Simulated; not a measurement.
## Calculated field gradients at the nuclei for BaH₄O₃

The cell is a Materials Project structure (computed, not necessarily an observed phase).

Space group P2_1/m (No. 11); a = 6.2650, b = 4.1905, c = 7.0925 Å, β = 114.06°.

| site | Wyckoff | site symmetry | x | y | z |
| --- | --- | --- | --- | --- | --- |
| Ba | 2e | m | 0.3640 | 0.2500 | 0.7114 |
| H3 | 2e | m | 0.1195 | 0.7500 | 0.8835 |
| H5 | 2e | m | 0.7512 | 0.7500 | 0.8696 |
| H7 | 4f | 1 | 0.1727 | 0.5590 | 0.3204 |
| O11 | 2e | m | 0.1176 | 0.7500 | 0.3753 |
| O13 | 2e | m | 0.2852 | 0.7500 | 0.9166 |
| O15 | 2e | m | 0.7021 | 0.7500 | 0.7211 |

One atom of each set is listed.

All values are calculated (DFT, r2SCAN, plane waves and PAW, scalar-relativistic, 500 eV cutoff, Γ-centred 4×6×4 k-points, Fermi–Dirac smearing 0.02 eV), not measured.

V_zz is the principal component of the electric field gradient with the largest magnitude, η = (V_xx − V_yy)/V_zz and C_Q = eQV_zz/h.

¹³⁷Ba: I = 3/2, Q = 236.0 mb; ²H: I = 1, Q = 2.858 mb; ¹⁷O: I = 5/2, Q = -25.58 mb. Q values from Pyykkö, Mol. Phys. 116, 1328 (2018).

```
site  atoms                                             first shell  V_zz (10²¹ V/m²)     η  C_Q (MHz)
  Ba      2                                      9 O at 2.66–3.08 Å              3.64  0.32       20.8
  H3      2                                           1 O at 0.97 Å              4.45  0.00      0.308
  H5      2                                           1 O at 0.97 Å              4.33  0.01      0.299
  H7      4                       1 O at 1.01 Å; also 1 O at 1.60 Å              2.31  0.16      0.160
 O11      2     2 H at 1.01 Å, angle 105°; also 3 Ba at 2.82–3.08 Å            -10.72  0.86       6.63
 O13      2                 1 H at 0.97 Å; also 3 Ba at 2.66–2.71 Å             13.40  0.02      -8.29
 O15      2  1 H at 0.97 Å; also 2 H at 1.60 Å, 3 Ba at 2.92–2.96 Å             12.86  0.05      -7.95
```

At H3, H5 and H7 V_zz points along its bond to O (within 2°) in each case. At O13 and O15 V_zz points along its bond to H (within 2°) in each case.

Without spin–orbit coupling (the program notes it for Ba) the gradients can shift by some per cent, and by up to a factor of two, as the program warns. The lattice is static: at room temperature water may turn and average the couplings of its hydrogen.

Run time: the run behind this (16 atoms in its input) took 77 s of wall time on one thread of Intel Xeon Platinum 8375C (Ice Lake). Command: `dft run input.yaml --threads 1 --pin off --max-ram 2560MiB --backend cpu --events-out ev --progress --plain --runs-dir out`. The host was shared with other jobs. The program was a development build.
